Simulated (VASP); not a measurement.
Wanted: the native input for a VASP 6.6.1 run.

| Item | Value |
| --- | --- |
| Task | single point |
| Functional | PBE |
| Potentials or basis | VASP PAW PBE potentials, release 64 (As, Ga_d) |
| Cutoff | 520 eV |
| k mesh | 10 × 10 × 10 |
| Occupations | fermi-dirac, width 0.05 eV |
| Spin | no spin polarisation |
| Further INCAR settings | ALGO = Normal; EDIFF = 1e-07; NBANDS = 16 |

The structure of GaAs lies in POSCAR:

```
GaAs
1.0
   -2.4780500000      2.6317040000      1.4848330000
    2.4780500000     -2.6317040000      1.4848330000
    2.4780500000      2.6317040000     -1.4848330000
As Ga
1 1
Direct
    0.9637380000      0.9521970000      0.0001050000
    0.6010810000      0.0988650000      0.4944570000
```

The cell comes from a database or a generator and needn't be the stable form of this composition.

The cell isn't the ideal one: atoms moved at random, drawn with an rms of 0.05 Å.

One way to write it, as run:

INCAR

```
PREC = Accurate
ENCUT = 520
EDIFF = 1E-7
ISMEAR = -1
SIGMA = 0.05
LREAL = False
LASPH = True
NELM = 60
ALGO = Normal
ISIF = 2
LWAVE = False
LCHARG = False
GGA = PE
NBANDS = 16
```

KPOINTS

```
Automatic mesh
0
Gamma
  10 10 10
```

Potentials or basis: VASP PAW PBE potentials, release 64 (As, Ga_d).

Run with:

```console
$ cat potpaw_PBE.64/As/POTCAR potpaw_PBE.64/Ga_d/POTCAR > POTCAR
$ mpirun -np 1 vasp_std > vasp.out
```

Results of the run:

The pressure is 0.1 GPa, the largest force is 0.134 eV/Å and the band gap on the k mesh is none (metal or under the smearing width).

It took 4.9 min on 1 thread of Intel(R) Xeon(R) Platinum 8488C (Sapphire Rapids) (shared host), peak memory 0.44 GiB.
